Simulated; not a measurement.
**NbC (Fm-3m): further runs on one cell**

Aim: for NbC (Fm-3m) in the cell below, make these runs: field gradients and densities at the nuclei; the cell as listed in the source.

Method: DFT r²SCAN, scalar-relativistic, plane waves, PAW.

## 1. The structure to begin with

The structure is cubic, space group Fm-3m (No. 225). The conventional cell has a = 4.482 Å, b = 4.482 Å, c = 4.482 Å, α = 90.00°, β = 90.00°, γ = 90.00°. Nb (site symmetry m-3m) is surrounded by 6 C at 2.24 Å. Around C (site symmetry m-3m) lie 6 Nb at 2.24 Å.

Coordinates:

```cif
data_structure
_symmetry_space_group_name_H-M 'Fm-3m'
_symmetry_Int_Tables_number 225
_cell_length_a 4.4817
_cell_length_b 4.4817
_cell_length_c 4.4817
_cell_angle_alpha 90.000
_cell_angle_beta 90.000
_cell_angle_gamma 90.000
_cell_volume 90.02
loop_
_atom_site_label
_atom_site_type_symbol
_atom_site_symmetry_multiplicity
_atom_site_Wyckoff_symbol
_atom_site_fract_x
_atom_site_fract_y
_atom_site_fract_z
_atom_site_occupancy
Nb1 Nb 4 a 0.00000 0.00000 0.00000 1
C1 C 4 b 0.50000 0.00000 0.00000 1
```

An earlier run at r²SCAN left this cell at 11.252 Å³/atom and 0.00 GPa (18×18×18 mesh).

## 2. Field gradients and densities at the nuclei

Input file input.yaml:

```yaml
crystal:
  lattice:
    - [0.0, 2.2408621471, 2.2408621471]
    - [2.2408621471, 0.0, 2.2408621471]
    - [2.2408621471, 2.2408621471, 0.0]
  atoms:
    - { symbol: Nb, position: [0.0, 0.0, 0.0] }
    - { symbol: C, position: [0.5, 0.5, 0.5] }
basis:
  ecutwfc: 500
  ecutrho_ratio: 4
kpoints:
  mp_grid: { grid: [18, 18, 18] }
hamiltonian:
  xc: r2scan
scf:
  occupations: { method: gaussian, width: 0.05 }
output:
  forces: true
  stress: true
  eigenvalues: true
  efg: { contact_densities: true, quadrupole_moments_barn: { Nb: -0.32 } }
```

Launch:

```sh
$ dft run input.yaml --threads 1 --pin off --max-ram 2560MiB --backend cpu --events-out ev --progress --plain --runs-dir out
```

The program printed, cut to the lines that bear on the results:

```text
Warning: RAYON_NUM_THREADS=1 ignored (pool sized by the plan → 1); use --threads N
Nb: output.efg is read without spin–orbit coupling, which moves field gradients at and beside such atoms by some per cent and up to a factor of two; PAW files take it under magnetization.noncollinear and magnetization.spin_orbit
[...]
Pseudopotentials: kind: paw
Pseudopotential: Nb, paw, valence charge 13, recommended cutoff 500 eV (meta_gga), Nb.paw
Pseudopotential: C, paw, valence charge 4, recommended cutoff 500 eV (meta_gga), C.paw
Functional definition: r2SCAN
[...]
Crystal: 2 atoms, lattice volume = 22.505 Å³
Basis set: ecut = 500 eV, 537 PW (Γ), exchange–correlation on 96×96×96 points (64 copies of the dense FFT grid, shifted against one another)
Bands: 13, of which v1, the nominal top of the filled ones, is band 9 counted from 1 (8 counted from 0)
Symmetry: 48 space group operations
Space group: Fm-3m (ITA 225), of the structure as read, at distance tolerance 2.8e-5 Å
k-points: 195 of 5832
[...]
SCF iter   1: F=—  HF=-4816.562143 eV  |F-HF|=—  |Δ(HF+E_count)|=         —  Δρ=1.44e-2  dr2=5.91e-2  dr2_τ=1.54e-1  ethr=1.77e-3  ⟨swp⟩=5.3  Hψ=14240  notcnv=0
[...]
SCF iter   6: F=-4816.570169 eV  HF=-4816.570169 eV  |F-HF|=6.76e-9  |Δ(HF+E_count)|=   1.51e-6  Δρ=1.84e-5  dr2=3.26e-8  dr2_τ=5.32e-9  ethr=5.88e-10  ⟨swp⟩=7.5  Hψ=12842  notcnv=0
[...]
SCF converged after 6 iterations
Free energy (F): -4816.570169 eV
[...]
E sigma→0 (E₀):  -4816.569528 eV
Entropy (-TS):   -0.001283 eV (-0.641 meV/atom)
Fermi energy:    18.773588 eV
[...]
--- Forces (eV/Å), atoms counted from 1 ---
  atom   1  Nb    -0.00000000     0.00000000    -0.00000000
  atom   2  C      0.00000000    -0.00000000    -0.00000000
[...]
--- Stress (GPa, compression-positive) ---
        0.000383      -0.000000       0.000000
       -0.000000       0.000383      -0.000000
       -0.000000       0.000000       0.000383
  P = ⅓ Tr σ = 0.0004 GPa (0.004 kbar)
--- PAW observables at the nuclei: V_zz in 10²¹ V/m², potentials from the cell's mean, atoms counted from 1 ---
  atom   1  Nb V_zz =    -0.000000   η = 0.0000   by run symmetry: forbidden   C_q = +0.0000 MHz
            electrostatic potential = -6143.380345 V   contact ρ = 540518.210462 e/Å³
  atom   2  C  V_zz =    -0.000000   η = 0.0000   by run symmetry: forbidden
            electrostatic potential = -426.239202 V   contact ρ = 866.984683 e/Å³
--- Band table (eV; the first three rows and the last of 195) ---
  k-point 0: bands = ["-38.9587", "-13.9399", "-13.9399", "-13.9399", "4.4664", "17.4371", "17.4371", "17.4371", "18.3986", "18.3986", "18.3986", "19.0756", "19.0756"]
[...]
```

Run time: 11 s. Hardware: 1 thread of Intel Xeon at 2.70GHz, shared host; peak memory 0.45 GiB.

Read off: volume 11.252 Å³/atom, pressure 0.00 GPa, no gap.

```tsv
site	Vzz (10²¹ V/m²)	η	isotope	CQ (MHz)
Nb1	0.000	0.00	93Nb	0.00
C2	0.000	0.00	-	-
```

## 3. The cell as listed in the source

Changes to input.yaml since step 2:

```diff
@@ -2,5 +2,5 @@
   lattice:
-    - [0.0, 2.2408621471, 2.2408621471]
-    - [2.2408621471, 0.0, 2.2408621471]
-    - [2.2408621471, 2.2408621471, 0.0]
+    - [0.0, 2.23455, 2.23455]
+    - [2.23455, 0.0, 2.23455]
+    - [2.23455, 2.23455, 0.0]
   atoms:
@@ -21,2 +21,3 @@
   eigenvalues: true
+  populations: true
   efg: { contact_densities: true, quadrupole_moments_barn: { Nb: -0.32 } }
```

Launch:

```sh
$ dft run input.yaml --threads 1 --pin off --max-ram 2560MiB --backend cpu --events-out ev --progress --plain --runs-dir out
```

The program printed, cut to the lines that bear on the results:

```text
Warning: RAYON_NUM_THREADS=1 ignored (pool sized by the plan → 1); use --threads N
Nb: output.efg is read without spin–orbit coupling, which moves field gradients at and beside such atoms by some per cent and up to a factor of two; PAW files take it under magnetization.noncollinear and magnetization.spin_orbit
[...]
[... 4 set-up lines as earlier in the session ...]
[...]
Crystal: 2 atoms, lattice volume = 22.315 Å³
Basis set: ecut = 500 eV, 537 PW (Γ), exchange–correlation on 96×96×96 points (64 copies of the dense FFT grid, shifted against one another)
Bands: 13, of which v1, the nominal top of the filled ones, is band 9 counted from 1 (8 counted from 0)
[... 1 set-up line as earlier in the session ...]
[...]
--- Stress (GPa, compression-positive) ---
        2.679108      -0.000000       0.000000
       -0.000000       2.679108      -0.000000
        0.000000      -0.000000       2.679108
  P = ⅓ Tr σ = 2.6791 GPa (26.791 kbar)
--- PAW observables at the nuclei: V_zz in 10²¹ V/m², potentials from the cell's mean, atoms counted from 1 ---
  atom   1  Nb V_zz =    +0.000000   η = 0.0000   by run symmetry: forbidden   C_q = -0.0000 MHz
            electrostatic potential = -6143.620678 V   contact ρ = 540518.512261 e/Å³
  atom   2  C  V_zz =    -0.000000   η = 0.0000   by run symmetry: forbidden
            electrostatic potential = -426.460971 V   contact ρ = 866.995631 e/Å³
--- Band table (eV; the first three rows and the last of 195) ---
  k-point 0: bands = ["-38.7663", "-13.7411", "-13.7411", "-13.7411", "4.5976", "17.5991", "17.5991", "17.5991", "18.5679", "18.5679", "18.5679", "19.2601", "19.2601"]
[...]
--- Löwdin populations: 2 sites ---
  site symbol       q [e]
     0     Nb     12.2646
     1      C      4.6872
  spilling = 0.002837 (of n_electrons = 17.000000)
```

Run time: 9 s. Hardware: 1 thread of Intel Xeon at 2.70GHz, shared host; peak memory 0.45 GiB.

Result: volume 11.158 Å³/atom, pressure 2.68 GPa, metallic.

```tsv
site	Vzz (10²¹ V/m²)	η	isotope	CQ (MHz)
Nb1	0.000	0.00	93Nb	0.00
C2	0.000	0.00	-	-
```

## 4. Summary of results

| quantity | value |
| --- | --- |
| largest field gradient | zero at every site |
| largest field gradient (listed cell) | zero at every site |
| pressure at the listed cell | 2.7 GPa |

**Reading.** Every site has cubic or tetrahedral symmetry, which forbids a field gradient. At the listed cell this level shows 2.7 GPa: it wants a larger volume, 11.25 against 11.16 Å³/atom.
